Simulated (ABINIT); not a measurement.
# CdO (Monteponite) (Fm-3m) in ABINIT: further runs

One crystal, CdO (Monteponite), is run at these levels: PBE; tasks: equation of state, single point.

All numbers are computed with ABINIT 10.8.3 (patched build); they aren't measurements. Logs are shortened: lines on timing, memory, paths and dates and some standing lists are left out, and cuts for length are marked. The log counts tension as positive stress, the text compression.

## 1. Starting point

The structure is cubic, space group Fm-3m (No. 225). Conventional cell: a = 4.699 Å, b = 4.699 Å, c = 4.699 Å, α = 90.00°, β = 90.00°, γ = 90.00°. Cd (site symmetry m-3m) is surrounded by 6 O at 2.35 Å. O (site symmetry m-3m) is surrounded by 6 Cd at 2.35 Å.

## 2. Equation of state, PBE

The input, run.abi:

```
# Datasets: one volume each
ndtset 7
getwfk -1
scalecart1 3*0.9795861087
scalecart2 3*0.9864848297
scalecart3 3*0.9932883884
scalecart4 3*1.0000000000
scalecart5 3*1.0066227096
scalecart6 3*1.0131594038
scalecart7 3*1.0196128224

# Pseudopotentials
pp_dirpath "./"
pseudos "Cd.upf, O.upf"

# Structure
acell 3*1.0 Angstrom
rprim
     0.0000000000     2.3495000000     2.3495000000
     2.3495000000     0.0000000000     2.3495000000
     2.3495000000     2.3495000000     0.0000000000
ntypat 2
znucl 48 8
natom 2
typat 1 2
xred
     0.0000000000     0.0000000000     0.0000000000
     0.5000000000     0.5000000000     0.5000000000

# Plane-wave basis
ecut 46.0

# k points
kptopt 1
ngkpt 8 8 8
nshiftk 1
shiftk 0.0 0.0 0.0

# Exchange and correlation
ixc 11

# Bands and occupations
nband 17
occopt 3
tsmear 0.05 eV

# SCF cycle
nstep 100
tolvrs 1.0e-10

# Output
iomode 3
prtwf 1
prtden 0
prteig 0
prtebands 0
enunit 1
```

Potentials or basis: unnamed-code NC PBE.

On the command line:

```console
> abinit run.abi > log 2>&1
```

run.abo:

```text
[... set-up lines left out ...]
 ETOT  1  -191.98429910209    -1.920E+02 1.427E-01 8.908E+02
 ETOT  2  -191.94726072653     3.704E-02 3.592E-03 1.568E+03
 ETOT  3  -192.22915982159    -2.819E-01 6.593E-03 1.277E+01
 ETOT  4  -192.23108563745    -1.926E-03 7.438E-04 3.776E-01
 ETOT  5  -192.23116249624    -7.686E-05 5.862E-04 1.528E-02
 ETOT  6  -192.23116461758    -2.121E-06 3.925E-04 1.183E-04
 ETOT  7  -192.23116463038    -1.280E-08 2.733E-04 5.740E-06
 ETOT  8  -192.23116463173    -1.346E-09 1.719E-04 4.588E-07
 ETOT  9  -192.23116463185    -1.276E-10 1.115E-04 9.467E-10
 ETOT 10  -192.23116463185     5.258E-12 6.868E-05 1.839E-10
 ETOT 11  -192.23116463186    -7.049E-12 4.296E-05 6.043E-13

 At SCF step   11       vres2   =  6.04E-13 < tolvrs=  1.00E-10 =>converged.

 Cartesian components of stress tensor (hartree/bohr^3)
  sigma(1 1)= -5.76563054E-04  sigma(3 2)=  0.00000000E+00
  sigma(2 2)= -5.76563054E-04  sigma(3 1)=  0.00000000E+00
  sigma(3 3)= -5.76563054E-04  sigma(2 1)=  0.00000000E+00

--- !ResultsGS
iteration_state: {dtset: 1, }
comment   : Summary of ground state results
lattice_vectors:
- [  0.0000000,   4.3492757,   4.3492757, ]
- [  4.3492757,   0.0000000,   4.3492757, ]
- [  4.3492757,   4.3492757,   0.0000000, ]
lattice_lengths: [   6.15080,    6.15080,    6.15080, ]
lattice_angles: [ 60.000,  60.000,  60.000, ] # degrees, (23, 13, 12)
lattice_volume:   1.6454353E+02
convergence: {deltae: -7.049E-12, res2:  6.043E-13, residm:  4.296E-05, diffor: null, }
etotal    :  -1.92231165E+02
entropy   :   0.00000000E+00
fermie    :   3.45437739E-01
cartesian_stress_tensor: # hartree/bohr^3
- [ -5.76563054E-04,   0.00000000E+00,   0.00000000E+00, ]
- [  0.00000000E+00,  -5.76563054E-04,   0.00000000E+00, ]
- [  0.00000000E+00,   0.00000000E+00,  -5.76563054E-04, ]
pressure_GPa:   1.6963E+01
xred      :
- [  0.0000E+00,   0.0000E+00,   0.0000E+00, Cd]
- [  5.0000E-01,   5.0000E-01,   5.0000E-01,  O]
cartesian_forces: # hartree/bohr
- [ -0.00000000E+00,  -0.00000000E+00,  -0.00000000E+00, ]
- [ -0.00000000E+00,  -0.00000000E+00,  -0.00000000E+00, ]
force_length_stats: {min:   0.00000000E+00, max:   0.00000000E+00, mean:   0.00000000E+00, }
...

 Integrated electronic density in atomic spheres:
 ------------------------------------------------
 Atom  Sphere_radius  Integrated_density
    1        2.00000         17.19962511
    2        2.00000          6.14767422
================================================================================

 ----iterations are completed or convergence reached----

 Mean square residual over all n,k,spin=   87.318E-09; max=  42.962E-06
 reduced coordinates (array xred) for    2 atoms
       0.000000000000      0.000000000000      0.000000000000
       0.500000000000      0.500000000000      0.500000000000
 rms dE/dt=  0.0000E+00; max dE/dt=  0.0000E+00; dE/dt below (all hartree)
    1       0.000000000000      0.000000000000      0.000000000000
    2       0.000000000000      0.000000000000      0.000000000000

 cartesian coordinates (angstrom) at end:
    1      0.00000000000000     0.00000000000000     0.00000000000000
    2      2.30153756239065     2.30153756239065     2.30153756239065

 cartesian forces (hartree/bohr) at end:
    1     -0.00000000000000    -0.00000000000000    -0.00000000000000
    2     -0.00000000000000    -0.00000000000000    -0.00000000000000
 frms,max,avg= 0.0000000E+00 0.0000000E+00   0.000E+00  0.000E+00  0.000E+00 h/b
[... 902 lines left out ...]
 cartesian forces (hartree/bohr) at end:
    1     -0.00000000000000    -0.00000000000000    -0.00000000000000
    2     -0.00000000000000    -0.00000000000000    -0.00000000000000
 frms,max,avg= 0.0000000E+00 0.0000000E+00   0.000E+00  0.000E+00  0.000E+00 h/b

 cartesian forces (eV/Angstrom) at end:
    1     -0.00000000000000    -0.00000000000000    -0.00000000000000
    2     -0.00000000000000    -0.00000000000000    -0.00000000000000
 frms,max,avg= 0.0000000E+00 0.0000000E+00   0.000E+00  0.000E+00  0.000E+00 e/A
 length scales=  1.889726125908  1.889726125908  1.889726125908 bohr
              =  1.000000000000  1.000000000000  1.000000000000 angstroms
 Fermi (or HOMO) energy (eV) =   7.52170   Average Vxc (eV)= -11.70149
 Eigenvalues (   eV  ) for nkpt=  29  k points:
 kpt#   1, nband= 17, wtk=  0.00195, kpt=  0.0000  0.0000  0.0000 (reduced coord)
 -93.03805  -54.10533  -54.10533  -54.10533   -9.56023    0.75822    0.75822    0.75822
   1.02736    1.02736    6.22838    6.22838    6.22838    6.86249   21.85515   24.00566
  24.00566
 prteigrs : prtvol=0 or 1, do not print more k-points.

--- !EnergyTerms
iteration_state     : {dtset: 7, }
comment             : Components of total free energy in Hartree
kinetic             :  7.15270781123825E+01
hartree             :  5.04896021258281E+01
xc                  : -2.89605525302716E+01
Ewald energy        : -1.24836557655368E+02
psp_core            :  4.11150257164591E+00
local_psp           : -1.67715231605174E+02
non_local_psp       :  3.14836826202198E+00
internal            : -1.92235790718935E+02
'-kT*entropy'       : -3.52657752951135E-05
total_energy        : -1.92235825984710E+02
total_energy_eV     : -5.23100331118514E+03
band_energy         : -1.79159955245838E+01
...

 Cartesian components of stress tensor (hartree/bohr^3)
  sigma(1 1)=  6.43713072E-05  sigma(3 2)=  0.00000000E+00
  sigma(2 2)=  6.43713072E-05  sigma(3 1)=  0.00000000E+00
  sigma(3 3)=  6.43713072E-05  sigma(2 1)=  0.00000000E+00

-Cartesian components of stress tensor (GPa)         [Pressure= -1.8939E+00 GPa]
- sigma(1 1)=  1.89386924E+00  sigma(3 2)=  0.00000000E+00
- sigma(2 2)=  1.89386924E+00  sigma(3 1)=  0.00000000E+00
- sigma(3 3)=  1.89386924E+00  sigma(2 1)=  0.00000000E+00

== END DATASET(S) ==============================================================
================================================================================

 -outvars: echo values of variables after computation  --------
            acell      1.8897261259E+00  1.8897261259E+00  1.8897261259E+00 Bohr
           etotal1    -1.9223116463E+02
           etotal2    -1.9223294022E+02
           etotal3    -1.9223425679E+02
           etotal4    -1.9223516270E+02
           etotal5    -1.9223570121E+02
           etotal6    -1.9223591061E+02
           etotal7    -1.9223582598E+02
            fcart1    -0.0000000000E+00 -0.0000000000E+00 -0.0000000000E+00
                      -0.0000000000E+00 -0.0000000000E+00 -0.0000000000E+00
            fcart2    -0.0000000000E+00 -0.0000000000E+00 -0.0000000000E+00
                      -0.0000000000E+00 -0.0000000000E+00 -0.0000000000E+00
            fcart3    -0.0000000000E+00 -0.0000000000E+00 -0.0000000000E+00
                      -0.0000000000E+00 -0.0000000000E+00 -0.0000000000E+00
            fcart4    -0.0000000000E+00 -0.0000000000E+00 -0.0000000000E+00
                      -0.0000000000E+00 -0.0000000000E+00 -0.0000000000E+00
            fcart5    -0.0000000000E+00 -0.0000000000E+00 -0.0000000000E+00
                      -0.0000000000E+00 -0.0000000000E+00 -0.0000000000E+00
            fcart6    -0.0000000000E+00 -0.0000000000E+00 -0.0000000000E+00
                      -0.0000000000E+00 -0.0000000000E+00 -0.0000000000E+00
            fcart7    -0.0000000000E+00 -0.0000000000E+00 -0.0000000000E+00
                      -0.0000000000E+00 -0.0000000000E+00 -0.0000000000E+00
            rprim1     0.0000000000E+00  2.3015375624E+00  2.3015375624E+00
                       2.3015375624E+00  0.0000000000E+00  2.3015375624E+00
                       2.3015375624E+00  2.3015375624E+00  0.0000000000E+00
            rprim2     0.0000000000E+00  2.3177461074E+00  2.3177461074E+00
                       2.3177461074E+00  0.0000000000E+00  2.3177461074E+00
                       2.3177461074E+00  2.3177461074E+00  0.0000000000E+00
            rprim3     0.0000000000E+00  2.3337310685E+00  2.3337310685E+00
                       2.3337310685E+00  0.0000000000E+00  2.3337310685E+00
                       2.3337310685E+00  2.3337310685E+00  0.0000000000E+00
            rprim4     0.0000000000E+00  2.3495000000E+00  2.3495000000E+00
                       2.3495000000E+00  0.0000000000E+00  2.3495000000E+00
                       2.3495000000E+00  2.3495000000E+00  0.0000000000E+00
            rprim5     0.0000000000E+00  2.3650600562E+00  2.3650600562E+00
                       2.3650600562E+00  0.0000000000E+00  2.3650600562E+00
                       2.3650600562E+00  2.3650600562E+00  0.0000000000E+00
            rprim6     0.0000000000E+00  2.3804180192E+00  2.3804180192E+00
                       2.3804180192E+00  0.0000000000E+00  2.3804180192E+00
                       2.3804180192E+00  2.3804180192E+00  0.0000000000E+00
            rprim7     0.0000000000E+00  2.3955803262E+00  2.3955803262E+00
                       2.3955803262E+00  0.0000000000E+00  2.3955803262E+00
                       2.3955803262E+00  2.3955803262E+00  0.0000000000E+00
           strten1    -5.7656305445E-04 -5.7656305445E-04 -5.7656305445E-04
                       0.0000000000E+00  0.0000000000E+00  0.0000000000E+00
           strten2    -4.3788855182E-04 -4.3788855182E-04 -4.3788855182E-04
                       0.0000000000E+00  0.0000000000E+00  0.0000000000E+00
           strten3    -3.1391053104E-04 -3.1391053104E-04 -3.1391053104E-04
                       0.0000000000E+00  0.0000000000E+00  0.0000000000E+00
           strten4    -2.0305082279E-04 -2.0305082279E-04 -2.0305082279E-04
                       0.0000000000E+00  0.0000000000E+00  0.0000000000E+00
           strten5    -1.0386683306E-04 -1.0386683306E-04 -1.0386683306E-04
                       0.0000000000E+00  0.0000000000E+00  0.0000000000E+00
           strten6    -1.5087376111E-05 -1.5087376111E-05 -1.5087376111E-05
                       0.0000000000E+00  0.0000000000E+00  0.0000000000E+00
           strten7     6.4371307169E-05  6.4371307169E-05  6.4371307169E-05
                       0.0000000000E+00  0.0000000000E+00  0.0000000000E+00
           xangst1     0.0000000000E+00  0.0000000000E+00  0.0000000000E+00
                       2.3015375624E+00  2.3015375624E+00  2.3015375624E+00
           xangst2     0.0000000000E+00  0.0000000000E+00  0.0000000000E+00
                       2.3177461074E+00  2.3177461074E+00  2.3177461074E+00
           xangst3     0.0000000000E+00  0.0000000000E+00  0.0000000000E+00
                       2.3337310685E+00  2.3337310685E+00  2.3337310685E+00
           xangst4     0.0000000000E+00  0.0000000000E+00  0.0000000000E+00
                       2.3495000000E+00  2.3495000000E+00  2.3495000000E+00
           xangst5     0.0000000000E+00  0.0000000000E+00  0.0000000000E+00
                       2.3650600562E+00  2.3650600562E+00  2.3650600562E+00
           xangst6     0.0000000000E+00  0.0000000000E+00  0.0000000000E+00
                       2.3804180192E+00  2.3804180192E+00  2.3804180192E+00
           xangst7     0.0000000000E+00  0.0000000000E+00  0.0000000000E+00
                       2.3955803262E+00  2.3955803262E+00  2.3955803262E+00
             xred      0.0000000000E+00  0.0000000000E+00  0.0000000000E+00
                       5.0000000000E-01  5.0000000000E-01  5.0000000000E-01
 Calculation completed.
```

Wall time 4.5 min (1 thread of Arm Neoverse V1, shared host); peak memory 0.12 GiB.

What came out:

- Equilibrium volume: 13.54 Å³/atom
- Bulk modulus: 126 GPa
- Pressure derivative of the bulk modulus: 4.8

Energy against volume, from the lowest point:
| volume (Å³/atom) | energy (meV/atom) |
| --- | --- |
| 12.191 | 64.57 |
| 12.451 | 40.41 |
| 12.710 | 22.50 |
| 12.970 | 10.18 |
| 13.229 | 2.85 |
| 13.488 | 0.00 |
| 13.748 | 1.15 |

Caveat: pressures at fixed basis lie under the slope of the energies.

## 3. Single point, PBE, 12.97 Å³/atom (uniaxial strain of 0 %)

The input, run.abi:

```
# Pseudopotentials
pp_dirpath "./"
pseudos "Cd.GGA_PBE-JTH.xml, O.GGA_PBE-JTH.xml"

# Structure
acell 3*1.0 Angstrom
rprim
     0.0000000000     2.3495000000     2.3495000000
     2.3495000000     0.0000000000     2.3495000000
     2.3495000000     2.3495000000     0.0000000000
ntypat 2
znucl 48 8
natom 2
typat 1 2
xred
     0.0000000000     0.0000000000     0.0000000000
     0.5000000000     0.5000000000     0.5000000000

# Plane-wave basis
ecut 23.0
pawecutdg 45.0
pawxcdev 0

# k points
kptopt 1
ngkpt 10 10 10
nshiftk 1
shiftk 0.0 0.0 0.0

# Exchange and correlation
ixc 11

# Bands and occupations
nband 13
occopt 3
tsmear 0.05 eV

# SCF cycle
nstep 100
tolvrs 1.0e-9

# Output
iomode 3
prtwf 0
prtden 0
prteig 0
prtebands 0
enunit 1
```

Potentials or basis: JTH PAW PBE v2.0.

On the command line:

```console
> abinit run.abi > log 2>&1
```

Run time: 22 s. Hardware: 1 thread of Arm Neoverse V1, shared host; peak memory 0.12 GiB.

It converged, with:

- Free energy: -1733.3081 eV
- Pressure: 5.9 GPa
- Band gap on the k mesh: none (metal or under the smearing width)
- Valence electrons inside the program's atomic spheres: Cd 10.42; O 4.48

## 4. Single point, PBE, 12.45 Å³/atom (uniaxial strain of -4 %)

Edit run.abi of step 3 so:

```diff
@@ -7,4 +7,4 @@
 rprim
-     0.0000000000     2.3495000000     2.3495000000
-     2.3495000000     0.0000000000     2.3495000000
+     0.0000000000     2.3495000000     2.2555200000
+     2.3495000000     0.0000000000     2.2555200000
      2.3495000000     2.3495000000     0.0000000000
@@ -17,2 +17,5 @@
      0.5000000000     0.5000000000     0.5000000000
+chkprim 0
+chksymtnons 0
+tolsym 1.0e-6
```

On the command line:

```console
> abinit run.abi > log 2>&1
```

Run time: 44 s. Hardware: 1 thread of Arm Neoverse V1, shared host; peak memory 0.14 GiB.

It converged, with:

```yaml
Free_energy: -1733.2337 eV
Pressure: 13.2 GPa
Band_gap_on_the_k_mesh: none (metal or under the smearing width)
Valence_electrons_inside_the_program's_atomic_spheres: Cd 10.47; O 4.50
```
